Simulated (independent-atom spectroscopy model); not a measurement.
**Photoelectron survey of Sr₃MgPtO₆**

Material: Sr₃MgPtO₆, density 6.235 g/cm³ (from a DFT-relaxed cell). Simulated survey. Each area is atoms × Dirac-Hartree-Slater cross section × dipole angular factor (unpolarised light) × TPP-2M mean free path, with flat transmission and tabulated elemental binding energies, so there are no chemical shifts. The TPP-2M gap parameter is set to 0, which shortens the paths if the solid is an insulator. At this photon energy non-dipole terms are ignored and TPP-2M is extrapolated. Listed are full shells bound by more than 14 eV, with kinetic energy above 150 eV and area above 1 % of the strongest (a doublet is listed only if both partners pass the cuts on binding and kinetic energy, and then whole if its stronger partner passes 1 %); Auger lines and the 2s levels of N, O and F are left out, and shallow levels are bands in real solids.

Input settings:

```yaml
task: "xps"
elements: ["Sr", "Mg", "Pt", "O"]
counts: [3, 1, 1, 6]
density: 6.235   # g/cm^3
photon_energy: 5414.7   # eV
source_analyser_angle: 60   # deg
valence_electrons: 54
tpp_gap_parameter: 0.0   # eV
```

Conditions: photon energy 5414.7 eV, 60° between source and analyser.

```tsv
binding energy (eV)	assignment	relative intensity
20.1	Sr 4p3/2	2.2
21.6	Sr 4p1/2	1.2
38.9	Sr 4s	2.6
51.7	Pt 5p3/2	3.5
65.3	Pt 5p1/2	2.0
71.2	Pt 4f7/2	3.0
74.5	Pt 4f5/2	2.5
101.7	Pt 5s	1.9
134.2	Sr 3d5/2	3.1
136.0	Sr 3d3/2	2.2
270.0	Sr 3p3/2	18.6
280.3	Sr 3p1/2	10.2
314.6	Pt 4d5/2	18.7
331.6	Pt 4d3/2	14.0
358.7	Sr 3s	16.8
519.4	Pt 4p3/2	19.8
532.0	O 1s	14.3
609.1	Pt 4p1/2	10.4
725.4	Pt 4s	8.4
1303.0	Mg 1s	10.5
1940.0	Sr 2p3/2	100.0
2007.0	Sr 2p1/2	54.0
2122.0	Pt 3d5/2	72.8
2202.0	Pt 3d3/2	52.9
2216.0	Sr 2s	66.3
2645.0	Pt 3p3/2	52.7
3027.0	Pt 3p1/2	23.3
3296.0	Pt 3s	15.0
```

Question: How do the shares of the listed intensity compare with the atomic fractions?

Answer: Pt: 49.9 % of the intensity, 9.1 % of the atoms; Sr: 46.0 % of the intensity, 27.3 % of the atoms; O: 2.4 % of the intensity, 54.5 % of the atoms; Mg: 1.7 % of the intensity, 9.1 % of the atoms. Subshell cross sections and mean free paths differ from peak to peak.
